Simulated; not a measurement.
# MgZnO2 under changes of volume

One of the cells (12.324 Å³/atom); the others are scaled copies at fixed shape and fractional positions:

```
CELL_PARAMETERS angstrom
3.30570 0.00000 0.00000
-1.65285 2.86282 0.00000
0.00000 0.00000 5.20910
ATOMIC_POSITIONS crystal
Zn 0.66667 0.33333 0.00318
Mg 0.33333 0.66667 0.49674
O 0.66667 0.33333 0.38934
O 0.33333 0.66667 0.88273
```

The cell comes from a database or a generator and needn't be the stable form of this composition.

| Item | Value |
| --- | --- |
| Program | unnamed code |
| Functional | PBEsol |
| Potentials or basis | built-in PAW |
| Cutoff | 420 eV (not typed: the program's choice for these potentials) |
| k mesh | 9 × 9 × 5 |
| Occupations | fermi-dirac, width 0.05 eV |
| Spin | no spin polarisation |

```tsv
volume (Å³/atom)	energy over the lowest point (meV/atom)	pressure (GPa)	gap on the mesh (eV)	largest force (eV/Å)
11.585	2.07	2.9	1.76	0.102
11.831	0.00	-0.1	1.71	0.123
12.078	2.08	-2.7	1.66	0.147
12.324	8.01	-5.0	1.62	0.168
12.571	?	?	?	?
12.817	29.70	-9.0	1.53	0.204
13.064	44.81	-10.7	1.48	0.218
```

Problem. What does the run at 12.571 Å³/atom give?

Solution. Energy over the lowest point 17.31 meV/atom; pressure -7.1 GPa; gap on the mesh 1.57 eV; largest force 0.187 eV/Å.

Worked out: A Birch-Murnaghan fit of order 3 (a polynomial in V^(-2/3)) to the other rows has its minimum at 11.83 Å³/atom with B0 = V·E''(V) = 132 GPa and B' = 4.3 at fixed shape and positions, which overstates the stiffness. It gives 17.35 meV/atom at 12.571 Å³/atom, against the run's 17.31, and -dE/dV = -7.1 GPa, against -7.1. A straight line through the other rows of the gap, of slope -2.3 eV per unit of ln V (its deformation potential), gives 1.57 eV, against the run's 1.57.

Energies are extrapolated to zero smearing.

Caveats: odd divisions of the mesh miss points on the zone boundary, where band edges often lie, so the gap on the mesh can be too wide; the PAW data sets come from PBE, with cores solved anew for the run's functional, which leaves a small shift of forces and pressure.

Cost: 7 timed runs behind this (PBEsol single point; inputs of 4 atoms) took 2.9 to 4 s of wall time each (median 3.1 s), on one thread of Intel Xeon at 2.3 GHz. Launch command: `dft run input.yaml --threads 1 --pin off --max-ram 3584MiB --backend cpu --events-out ev --progress --plain --runs-dir out`. The hosts were shared, so the times are rough. The program was a development build.
